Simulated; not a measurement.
BiClO: relaxation of cell and atoms with PBEsol+D3(BJ)

The system is BiClO.

```
Bi Cl O
1.0
     3.88551    0.00000    0.00000
     0.00000    3.88551    0.00000
     0.00000    0.00000    7.34890
Bi Cl O
2 2 2
Direct
  0.00000 0.50000 0.67096
  0.50000 0.00000 0.32904
  0.50000 0.00000 0.85280
  0.00000 0.50000 0.14720
  0.50000 0.50000 0.50000
  0.00000 0.00000 0.50000
```

```yaml
Program: an electronic-structure code
Task: relaxation of cell and atoms
Functional: PBEsol
Dispersion: D3(BJ)
Potentials_or_basis: built-in PAW
Cutoff: "420 eV (not typed: the program's choice for these potentials)"
k_mesh: 7 × 7 × 4
Occupations: fermi-dirac, width 0.05 eV
Spin: no spin polarisation
```

```json
{"Relaxed volume": "17.68 Å³/atom", "Relaxed cell": "a = 3.860 Å, b = 3.860 Å, c = 7.121 Å, α = 90.00°, β = 90.00°, γ = 90.00°", "Space group after relaxing (to 0.05 Å)": "P4/nmm (No. 129)", "Energy gained by relaxing": "6.9 meV/atom", "Ionic steps": "8", "Pressure after relaxing": "0.0 GPa", "Largest force after relaxing": "0.004 eV/Å", "Band gap on the k mesh": "2.61 eV, indirect (least direct gap 2.88 eV)"}
```

Forces on the atoms (eV/Å):
```
Bi   0.000  0.000 -0.002
Bi   0.000  0.000  0.002
Cl   0.000  0.000 -0.004
Cl   0.000  0.000  0.004
O    0.000  0.000  0.000
O    0.000  0.000  0.000
```

Step by step:
```csv
step,energy change (eV),largest force (eV/Å),volume (Å³)
1,0.0000,0.1075,110.95
2,-0.0254,0.2919,104.95
3,-0.0441,0.0887,106.73
4,-0.0462,0.0171,106.66
5,-0.0475,0.0067,106.26
6,-0.0414,0.0065,106.26
7,-0.0417,0.0039,106.11
8,-0.0415,0.0038,106.11
```

Final structure:
```xyz
6
Lattice="3.8600 0.0000 0.0000 0.0000 3.8600 0.0000 0.0000 0.0000 7.1213" Properties=species:S:1:pos:R:3 pbc="T T T"
Bi    0.0000    1.9300    4.8202
Bi    1.9300    0.0000    2.3012
Cl    1.9300    0.0000    6.1079
Cl    0.0000    1.9300    1.0135
O     1.9300    1.9300    3.5607
O     0.0000    0.0000    3.5607
```

Levels at points of the mesh, in eV from the valence-band top:
```
            k point  band 26  band 27  band 28  band 29  band 30  band 31
 (0.00, 0.00, 0.00)    -1.13    -1.13    -0.73     3.30     3.99     5.38
(0.00, 0.00, -0.50)    -0.88    -0.45    -0.27     2.61     3.08     5.45
```

It took 29 s on 2 threads of Arm Neoverse V1, with other jobs on the host, peak memory 0.43 GiB.

The cell as given is a measured one (18.49 Å³/atom); PBEsol+D3(BJ) puts the equilibrium volume -4.4 % from it, thermal expansion not counted.

Caveat: odd divisions of the mesh miss points on the zone boundary, where band edges often lie, so the gap on the mesh can be too wide; the plane-wave basis is chosen anew once the cell has moved, so the energies of steps on either side of that aren't comparable; spin-orbit coupling is left out, which as a rule narrows the gap of such compounds by several tenths of an eV; the PAW data sets come from PBE, with cores solved anew for the run's functional, which leaves a small shift of forces and pressure.
